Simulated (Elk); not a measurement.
# ZrSe2: the cost of one run

Program: Elk 11.2.3 (patched build). Level of theory: DFT TB-mBJ, all-electron APW+lo, scalar-relativistic unless said. These are calculated values, not measurements.

The COD entry's cell or inner coordinates are ideal or old and differ from later refinements, so a difference from it is no clean test against experiment.

## Step 1: The structure to begin with

Symmetry: P-3m1, No. 164, trigonal system. Conventional cell: a = 3.798 Å, b = 3.798 Å, c = 6.192 Å, α = 90.00°, β = 90.00°, γ = 120.00°. Zr (site symmetry -3m) is surrounded by 6 Se at 2.68 Å. Se (site symmetry 3m) is surrounded by 3 Zr at 2.68 Å.

Structure file:

```cif
data_structure
_symmetry_space_group_name_H-M 'P 1'
_symmetry_Int_Tables_number 1
_cell_length_a 3.7980
_cell_length_b 3.7980
_cell_length_c 6.1920
_cell_angle_alpha 90.000
_cell_angle_beta 90.000
_cell_angle_gamma 120.000
_cell_volume 77.35
loop_
_atom_site_label
_atom_site_type_symbol
_atom_site_fract_x
_atom_site_fract_y
_atom_site_fract_z
_atom_site_occupancy
Zr1 Zr 0.00000 0.00000 0.00000 1
Se1 Se 0.33333 0.66667 0.25000 1
Se2 Se 0.66667 0.33333 0.75000 1
```

Cartesian axes are those of the input's lattice vectors. The structure goes back to a database entry.

## Step 2: TB-mBJ in place of PBEsol, ground state, Elk

elk.in reads:

```
tasks
  0

xctype
  100 208 12

rgkmax
  7.5

gmaxvr
  14.0

lmaxapw
  9

lmaxo
  7

lmaxi
  2

nrmtscf
  1.5

lradstp
  4

nempty
  5

epspot
  0.6

epsengy
  1e-07

maxscl
  120

swidth
  0.001

mixtype
  1

beta0
  0.15

sppath
  './'

avec
  7.17717982135 0.00000000000 0.00000000000
  -3.58858991068 6.21562005281 0.00000000000
  0.00000000000 0.00000000000 11.70118416368

atoms
  2
  'Zr.in'
  1
  0.000000000000 0.000000000000 0.000000000000   0.000 0.000 0.000
  'Se.in'
  2
  0.333333333333 0.666666666667 0.250000000000   0.000 0.000 0.000
  0.666666666667 0.333333333333 0.750000000000   0.000 0.000 0.000

ngridk
  6 6 4
```

The species files are Elk's own, with muffin-tin radii of Zr 2.43, Se 2.24 bohr.

The run is started by

```bash
$ OMP_NUM_THREADS=2 elk
```

What time and memory should one allow on 2 threads of Arm Neoverse N1, shared host?

About 80 s, with a peak of 0.1 GiB.
